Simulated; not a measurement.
## RbAu under changes of volume

One of the cells (34.410 Å³/atom); the others are scaled copies at fixed shape and fractional positions:

```
Au Rb
1.0
     4.09800    0.00000    0.00000
     0.00000    4.09800    0.00000
     0.00000    0.00000    4.09800
Au Rb
1 1
Direct
  0.00000 0.00000 0.00000
  0.50000 0.50000 0.50000
```

* Program: an electronic-structure code
* Functional: r2SCAN
* Potentials or basis: all-electron LAPW, scalar-relativistic
* Cutoff: 131 eV (chosen from the basis error)
* Basis error allowed: 0.001 eV/atom
* k mesh: 7 × 7 × 7
* Occupations: fermi-dirac, width 0.05 eV
* Spin: no spin polarisation

```csv
volume (Å³/atom),energy over the lowest point (meV/atom),pressure (GPa),gap on the mesh (eV)
32.345,6.61,1.1,1.32
33.034,2.74,0.7,1.34
33.722,0.61,0.3,1.35
34.410,0.00,0.0,1.37
35.098,?,?,?
35.786,2.73,-0.6,1.40
36.475,5.77,-0.8,1.41
```

Task: What does the run at 35.098 Å³/atom give?

Result: Energy over the lowest point 0.76 meV/atom; pressure -0.3 GPa; gap on the mesh 1.38 eV.

Worked out: A Birch-Murnaghan fit of order 3 (a polynomial in V^(-2/3)) to the other rows has its minimum at 34.36 Å³/atom with B0 = V·E''(V) = 15.9 GPa and B' = 4.9. It gives 0.76 meV/atom at 35.098 Å³/atom, against the run's 0.76, and -dE/dV = -0.3 GPa, against -0.3. A straight line through the other rows of the gap, of slope 0.755 eV per unit of ln V, gives 1.38 eV, against the run's 1.38.

Energies are extrapolated to zero smearing.

Caveats: spin-orbit coupling is left out, which moves the levels of the heavy elements; an odd mesh through Γ misses points on the zone boundary, where band edges often lie.

Run times: 6 timed runs behind this (r2SCAN single point; inputs of 2 atoms) took 9.3 to 9.4 s of wall time each (median 9.4 s), on one thread of Arm Neoverse V1. Launch command: `dft run input.yaml --threads 1 --pin off --max-ram 3072MiB --backend cpu --events-out ev --progress --plain --runs-dir out`. The hosts were shared, so the times are rough. The program was a development build.
